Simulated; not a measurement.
**YCu: pressure up to the limit of the methods**

Aim: compress YCu step by step, far beyond the usual range, and follow pressure and electronic structure. The runs shown use LAPW and crystal datasets. Companion runs by PAW are cited. Its runs: the reference run (LAPW); volume scaled by 1 (crystal datasets); volume scaled by 0.75 (LAPW); volume scaled by 0.55 (LAPW); volume scaled by 0.4 (LAPW and crystal datasets).

Program: an electronic-structure code. Level of theory: DFT PBE, with the methods named in each step. These are calculated values, not measurements.

### Step 1. The system as given

It takes space group Pm-3m (No. 221, cubic). The conventional cell has a = 3.458 Å, b = 3.458 Å, c = 3.458 Å, α = 90.00°, β = 90.00°, γ = 90.00°. Y (site symmetry m-3m) has 8 Cu at 2.99 Å as nearest neighbours. Around Cu (site symmetry m-3m) lie 8 Y at 2.99 Å.

Coordinates:

```
Y Cu
1.0
     3.45812    0.00000    0.00000
     0.00000    3.45812    0.00000
     0.00000    0.00000    3.45812
Y Cu
1 1
Direct
  0.00000 0.00000 0.00000
  0.50000 0.50000 0.50000
```

Whether this phase is the stable one at these pressures isn't tested.

Atoms are numbered in the order of the input: Y1, Cu2.

### Step 2. The reference volume, LAPW

The input, input.yaml:

```yaml
crystal:
  lattice:
    - [3.45811539, 0.0, 0.0]
    - [0.0, 3.45811539, 0.0]
    - [0.0, 0.0, 3.45811539]
  atoms:
    - { symbol: "Y", position: [0.0, 0.0, 0.0] }
    - { symbol: Cu, position: [0.5, 0.5, 0.5] }
kpoints:
  mp_grid: { grid: [10, 10, 10] }
  band_path:
    path:
      - [0.0, 0.0, 0.0]
      - [0.0, 0.5, 0.0]
      - [0.5, 0.5, 0.0]
      - [0.0, 0.0, 0.0]
      - [0.5, 0.5, 0.5]
      - [0.0, 0.5, 0.0]
      - [0.5, 0.5, 0.5]
      - [0.5, 0.5, 0.0]
    npoints: 14
scf:
  occupations: { method: fermi_dirac, width: 0.05 }
hamiltonian:
  xc: pbe
  pseudopotentials: { kind: all_electron, lapw: { basis_error: 0.001 } }
output:
  forces: true
  stress: true
  eigenvalues: true
  populations: true
```

Run with:

```sh
$ dft run input.yaml --threads 1 --pin off --max-ram 2048MiB --backend cpu --events-out ev --progress --plain --runs-dir out
```

Output:

```text
Y: projections on atomic orbitals take those of the free atom 1s2 2s2 2p6 3s2 3p6 3d10 4s2 4p6 4d1 5s2, of charge +0.00 (hamiltonian.pseudopotentials.projection_atoms)
Cu: projections on atomic orbitals take those of the free atom 1s2 2s2 2p6 3s2 3p6 3d10 4s1, of charge +0.00 (hamiltonian.pseudopotentials.projection_atoms)
LAPW: plane waves up to 7.160 Å⁻¹, error target 1.0e-3 eV per atom; small_component_spin mean_spin; Cu in spheres of 1.519 Å, 19 of its electrons in bands, Dirac shells []; Y in spheres of 1.476 Å, 27 of its electrons in bands, Dirac shells []
Engine: dft
Pseudopotentials: kind: all_electron
Pseudopotential: Y, LAPW, valence charge 27, Koelling and Harmon's equation, gaussian nucleus
Pseudopotential: Cu, LAPW, valence charge 19, Koelling and Harmon's equation, gaussian nucleus
Functional definition: PBE
  parameter kappa = 0.804
  parameter beta = 0.06672455060314922
  exchange = pbe_x(kappa = kappa, mu = beta*pi^2/3)
  correlation = pbe_c(beta = beta)
Crystal: 2 atoms, lattice volume = 41.354 Å³
Basis set: ecut = 195.33652989358595 eV, 251 PW (Γ), exchange–correlation at level 2
Bands: 28, of which v1, the nominal top of the filled ones, is band 23 counted from 1 (22 counted from 0)
Symmetry: 48 space group operations
Space group: Pm-3m (ITA 221), of the structure as read, at distance tolerance 3.5e-5 Å
k-points: 56 of 1000
Non-local potential: Y, projectors of the file, none
Non-local potential: Cu, projectors of the file, none
Initial density: superposition of atomic densities (chi_scale 0.1, normalization cell, long waves kept (reshape's long-wave potential 0.00 eV rms))
Initial wavefunctions: plane waves of lowest kinetic energy (no species holds an atomic orbital)
Functional: x = pbe(κ = 0.804, μ = 0.2195149727645171), c = pbe(β = 0.06672455060314922)
iter 1 solved again at ethr=2.85e-3 eV; its pass at ethr=1.00e-1 eV (dr2=1.31e0 eV) is discarded
SCF iter   1: F=—  HF=-137156.069392 eV  |F-HF|=—  |Δ(HF+E_count)|=         —  Δρ=4.49e-2  dr2=1.31e0  ethr=2.85e-3  ⟨swp⟩=2.0  Hψ=9814  notcnv=0
preconditioner: auto → Kerker (q_TF=auto, 2.777 Å⁻¹)  [metal: Δε(μ)=0.007 eV  Ē_g=10.990 eV  σ=0.050 eV  W_gap=0.04  n_scr=18 (ndim 8)  ℏωp=25.8 eV  f_vac=0.000  D(μ)=3.06/eV (n_scr^D=32)]
SCF iter   2: F=—  HF=-137168.946502 eV  |F-HF|=—  |Δ(HF+E_count)|=    1.29e1  Δρ=5.14e-2  dr2=2.25e0  ethr=2.85e-3  ⟨swp⟩=3.0  Hψ=5371  notcnv=0  recentre
SCF iter   3: F=—  HF=-137155.177265 eV  |F-HF|=—  |Δ(HF+E_count)|=    1.38e1  Δρ=2.75e-2  dr2=7.04e-1  ethr=2.85e-3  ⟨swp⟩=3.0  Hψ=4665  notcnv=0
SCF iter   4: F=—  HF=-137154.370911 eV  |F-HF|=—  |Δ(HF+E_count)|=   8.06e-1  Δρ=1.85e-2  dr2=3.28e-1  ethr=1.53e-3  ⟨swp⟩=2.0  Hψ=4527  notcnv=0
SCF iter   5: F=—  HF=-137154.142776 eV  |F-HF|=—  |Δ(HF+E_count)|=         —  Δρ=7.55e-3  dr2=5.95e-2  ethr=7.14e-4  ⟨swp⟩=2.0  Hψ=4951  notcnv=0
the basis was enlarged: its passes take 52.3 KiB over the memory plan, 1 of 1 planned eigensolver slots
SCF iter   6: F=—  HF=-137154.117314 eV  |F-HF|=—  |Δ(HF+E_count)|=   2.55e-2  Δρ=2.53e-3  dr2=7.01e-3  ethr=1.29e-4  ⟨swp⟩=2.0  Hψ=4720  notcnv=0
SCF iter   7: F=—  HF=-137154.118402 eV  |F-HF|=—  |Δ(HF+E_count)|=   1.09e-3  Δρ=1.93e-3  dr2=3.67e-3  ethr=1.52e-5  ⟨swp⟩=2.0  Hψ=4720  notcnv=0  recentre
SCF iter   8: F=—  HF=-137154.116479 eV  |F-HF|=—  |Δ(HF+E_count)|=   1.92e-3  Δρ=1.08e-3  dr2=1.02e-3  ethr=7.99e-6  ⟨swp⟩=2.0  Hψ=4721  notcnv=0
iter 9 solved again at ethr=6.84e-9 eV; its pass at ethr=2.21e-6 eV (dr2=3.15e-6 eV) is discarded
SCF iter   9: F=—  HF=-137154.115426 eV  |F-HF|=—  |Δ(HF+E_count)|=   1.05e-3  Δρ=1.06e-4  dr2=3.15e-6  ethr=6.84e-9  ⟨swp⟩=2.6  Hψ=7982  notcnv=0
SCF iter  10: F=—  HF=-137154.115420 eV  |F-HF|=—  |Δ(HF+E_count)|=   5.40e-6  Δρ=1.66e-4  dr2=2.36e-5  ethr=6.84e-9  ⟨swp⟩=2.9  Hψ=4817  notcnv=0
SCF iter  11: F=—  HF=-137154.115391 eV  |F-HF|=—  |Δ(HF+E_count)|=   2.96e-5  Δρ=9.34e-6  dr2=7.23e-8  ethr=6.84e-9  ⟨swp⟩=3.0  Hψ=5089  notcnv=0
SCF iter  12: F=-137154.115388 eV  HF=-137154.115388 eV  |F-HF|=5.82e-10  |Δ(HF+E_count)|=   2.58e-6  Δρ=1.81e-6  dr2=1.51e-9  ethr=1.57e-10  ⟨swp⟩=3.0  Hψ=5062  notcnv=0
SCF 1 converged in 12 iterations: F = -137154.115388 eV  dr2 = 1.51e-9
NSCF: frozen V_eff on 99 k-points
SCF converged after 12 iterations
Free energy (F): -137154.115388 eV
Harris-Foulkes:  -137154.115388 eV  (|F-HF|=5.82e-10)
Internal energy: -137154.107062 eV  (E = F + TS)
E sigma→0 (E₀):  -137154.111225 eV
Entropy (-TS):   -0.008327 eV (-4.163 meV/atom)
Fermi energy:    13.529150 eV
--- Per-component energies (eV) ---
  E_band       = -3426.114549
  E_kinetic    = 140809.979601
  E_xc         = -4825.402194
  E_electrostatic = -273138.684469  (all electrons and nuclei)
  E_smearing   = -0.008327  (= −TS)
  E_closure    = 0.000000  (closes the sum)
  E_atoms      = -137145.264356  (free atoms, spherical and without spin; not in F)
  Σ components = -137154.115388   (vs F -137154.115388, Δ=0.00e0)
  Basis errors (estimates in eV, not in F): energy 2.1e-4 per atom: plane waves 1.8e-4 (9.4e-5 summed), levels above the bands 7.4e-55, relativity 2.8e-8, radial functions 2.9e-5, core shells 4.6e-7; eigenvalues (radial functions only) 1.8e-6; not estimated: angular momenta, meshes, grids; target (lapw.basis_error) 1.0e-3; muffin-tin radii Cu 1.519 Å, Y 1.476 Å
--- Forces (eV/Å), atoms counted from 1 ---
  atom   1  Y     -0.00000000     0.00000000    -0.00000000
  atom   2  Cu     0.00000000     0.00000000    -0.00000000
  max |Σ_I F_I| component: 1.81e-31 eV/Å
--- Stress (GPa, compression-positive) ---
        1.638633       0.000000       0.000000
        0.000000       1.638633      -0.000000
        0.000000      -0.000000       1.638633
  P = ⅓ Tr σ = 1.6386 GPa (16.386 kbar)
--- Band table (eV; the first three rows and the last of 56) ---
  k-point 0: bands = ["-267.4666", "-267.4666", "-267.4666", "-132.0793", "-132.0793", "-132.0729", "-132.0729", "-132.0729", "-99.2475", "-56.6115", "-56.6115", "-56.6115", "-29.1004", "-8.9151", "-8.9151", "-8.9151", "7.0490", "9.9569", "9.9569", "10.7002", "10.7002", "10.7002", "14.0440", "14.0440", "18.3211", "18.3211", "18.3211", "19.5905"]
  k-point 1: bands = ["-267.4666", "-267.4666", "-267.4666", "-132.0793", "-132.0793", "-132.0729", "-132.0729", "-132.0729", "-99.2475", "-56.6116", "-56.6115", "-56.6115", "-29.0970", "-8.9607", "-8.9114", "-8.9114", "7.2146", "9.9921", "10.0078", "10.6943", "10.6943", "10.7076", "14.0341", "14.0519", "17.6241", "17.6241", "18.3191", "19.0936"]
  k-point 2: bands = ["-267.4666", "-267.4666", "-267.4666", "-132.0793", "-132.0793", "-132.0729", "-132.0729", "-132.0729", "-99.2475", "-56.6118", "-56.6115", "-56.6115", "-29.0881", "-9.0779", "-8.9016", "-8.9016", "7.6903", "10.0870", "10.1357", "10.6799", "10.6799", "10.7273", "13.8956", "14.0062", "16.6938", "16.6938", "18.3140", "18.3990"]
  k-point 55: bands = ["-267.4666", "-267.4666", "-267.4666", "-132.0793", "-132.0793", "-132.0729", "-132.0729", "-132.0729", "-99.2474", "-56.6123", "-56.6123", "-56.6123", "-28.9971", "-9.2424", "-9.2424", "-9.2424", "10.4596", "10.4596", "10.4596", "10.9980", "10.9980", "11.8831", "11.8831", "11.8831", "15.1423", "19.7624", "19.7624", "19.9937"]
--- Löwdin populations: 2 sites ---
  site symbol       q [e]
     0      Y     39.1668
     1     Cu     28.6415
  spilling = 0.002819 (of n_electrons = 68.000000)
```

Wall time 11 s (1 thread of Intel Xeon 6975P-C (Granite Rapids), shared host); peak memory 0.38 GiB.

In short: pressure 1.64 GPa; no gap.

At the corners of the path (eV, zero at the Fermi level):

| point | band 20 | band 21 | band 22 | band 23 | band 24 | band 25 | band 26 |
| --- | --- | --- | --- | --- | --- | --- | --- |
| Γ | -2.83 | -2.83 | -2.83 | 0.51 | 0.51 | 4.79 | 4.79 |
| X | -2.88 | -2.88 | -2.75 | -2.04 | 0.39 | 1.79 | 1.79 |
| M | -3.11 | -2.54 | -2.02 | 0.64 | 0.64 | 0.95 | 3.42 |
| Γ | -2.83 | -2.83 | -2.83 | 0.51 | 0.51 | 4.79 | 4.79 |
| R | -2.53 | -2.53 | -1.65 | -1.65 | -1.65 | 1.61 | 6.23 |
| X | -2.88 | -2.88 | -2.75 | -2.04 | 0.39 | 1.79 | 1.79 |
| R | -2.53 | -2.53 | -1.65 | -1.65 | -1.65 | 1.61 | 6.23 |
| M | -3.11 | -2.54 | -2.02 | 0.64 | 0.64 | 0.95 | 3.42 |

### Step 3. Volume scaled by 1, crystal datasets

The input, input.yaml:

```yaml
crystal:
  lattice:
    - [3.45811539, 0.0, 0.0]
    - [0.0, 3.45811539, 0.0]
    - [0.0, 0.0, 3.45811539]
  atoms:
    - { symbol: "Y", position: [0.0, 0.0, 0.0] }
    - { symbol: Cu, position: [0.5, 0.5, 0.5] }
kpoints:
  mp_grid: { grid: [10, 10, 10] }
scf:
  occupations: { method: fermi_dirac, width: 0.05 }
hamiltonian:
  xc: pbe
  pseudopotentials: { kind: all_electron, datasets: crystal }
output:
  forces: true
  stress: true
  eigenvalues: true
  efg: { contact_densities: true }
```

Run with:

```sh
$ dft run input.yaml --threads 1 --pin off --max-ram 2048MiB --backend cpu --events-out ev --progress --plain --runs-dir out
```

Output, cut to the lines that bear on the results:

```text
[...]
band count auto-derived: 17 (N_el = 22.0; filled up to band 11; 15 by the electrons, moments and atoms)
Y: output.efg is read without spin–orbit coupling, which moves field gradients at and beside such atoms by some per cent and up to a factor of two; PAW files take it under magnetization.noncollinear and magnetization.spin_orbit
[...]
[... 1 set-up line as earlier in the session ...]
Pseudopotential: Y, paw, valence charge 11, recommended cutoff 240 eV (normal), Koelling and Harmon's equation, gaussian nucleus
Pseudopotential: Cu, paw, valence charge 11, recommended cutoff 240 eV (normal), Koelling and Harmon's equation, gaussian nucleus
[... 1 set-up line as earlier in the session ...]
[...]
Crystal: 2 atoms, lattice volume = 41.354 Å³
Basis set: ecut = 240 eV, 365 PW (Γ), exchange–correlation on 36×36×36 points (8 copies of the dense FFT grid, shifted against one another)
[...]
--- Forces (eV/Å), atoms counted from 1 ---
  atom   1  Y     -0.00000000    -0.00000000     0.00000000
  atom   2  Cu     0.00000000     0.00000000     0.00000000
[...]
--- Stress (GPa, compression-positive) ---
        1.636808      -0.000000       0.000000
       -0.000000       1.636808       0.000000
        0.000000       0.000000       1.636808
  P = ⅓ Tr σ = 1.6368 GPa (16.368 kbar)
--- PAW observables at the nuclei: V_zz in 10²¹ V/m², potentials from the cell's mean, atoms counted from 1 ---
  atom   1  Y  V_zz =    +0.000000   η = 0.0000   by run symmetry: forbidden
            electrostatic potential = -5717.166512 V   contact ρ = 443976.999926 e/Å³
  atom   2  Cu V_zz =    -0.000000   η = 0.0000   by run symmetry: forbidden
            electrostatic potential = -3758.408506 V   contact ρ = 147648.536131 e/Å³
--- Band table (eV; the first three rows and the last of 56) ---
  k-point 0: bands = ["-29.1004", "-8.9150", "-8.9150", "-8.9150", "7.0490", "9.9569", "9.9569", "10.7001", "10.7001", "10.7001", "14.0439", "14.0439", "18.3210", "18.3210", "18.3210"]
[...]
```

Wall time 5.5 s (1 thread of Intel Xeon 6975P-C (Granite Rapids), shared host); peak memory 0.45 GiB.

Read from it: pressure 1.64 GPa; no gap.

(Continued in part 2 of 2.)
